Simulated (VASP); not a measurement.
Write the native input for VASP 6.6.1 that does the following.

```yaml
Task: electrostatic potential
Functional: RPBE
Potentials_or_basis: VASP PAW PBE potentials, release 64 (Hf_pv, B)
Cutoff: 520 eV
k_mesh: 10 × 10 × 10
Occupations: tetrahedron
Spin: no spin polarisation
Hubbard_terms: Hf d U = 7 eV, J = 0.9 eV
LDAUTYPE: 1
Hund's_J: 0.9
Further_INCAR_settings: ALGO = Fast; EDIFF = 1e-07
```

The structure of HfB lies in POSCAR:

```
HfB
3.2668
    0.000000000000      0.707113995347      0.707113995347
    0.707113995347      0.000000000000      0.707113995347
    0.707113995347      0.707113995347      0.000000000000
Hf B
1 1
Direct
    0.5000000000      0.5000000000      0.5000000000
    0.0000000000      0.0000000000      0.0000000000
```

These files were run (other wordings do the same):

INCAR

```
SYSTEM = HfB
PREC = Accurate ; ENCUT = 520
EDIFF = 1E-7 ; ISMEAR = -5
SIGMA = 0.05 ; LREAL = .FALSE.
LASPH = .TRUE. ; NELM = 60
ALGO = Fast ; ISIF = 2
LWAVE = .FALSE. ; LCHARG = .TRUE.
LMAXMIX = 4 ; LDAU = .TRUE.
LDAUTYPE = 1 ; LDAUL = 2 -1
LDAUU = 7 0 ; LDAUJ = 0.9 0
LDAUPRINT = 1 ; GGA = RP
LVHAR = .TRUE.
```

KPOINTS

```
regular mesh
0
G
  10 10 10
  0 0 0
```

Potentials or basis: VASP PAW PBE potentials, release 64 (Hf_pv, B).

Command:

```bash
$ cat potpaw_PBE.64/Hf_pv/POTCAR potpaw_PBE.64/B/POTCAR > POTCAR
$ mpirun -np 1 vasp_std > vasp.out
```

Results of the run:

```yaml
Pressure: 58.2 GPa
Band_gap_on_the_k_mesh: none (metal or under the smearing width)
```

Caveat: the pressure on the cell as given is tens of GPa; the PAW data sets were made with another functional, which shifts forces and pressure a little; U without spin polarisation on a metal has little footing; the U is typed as a test and isn't derived for this compound; tetrahedron occupations give inexact forces and stress in metals.

It took 11 s on 1 thread of Intel(R) Xeon(R) Platinum 8488C (Sapphire Rapids) (shared host), peak memory 0.14 GiB.
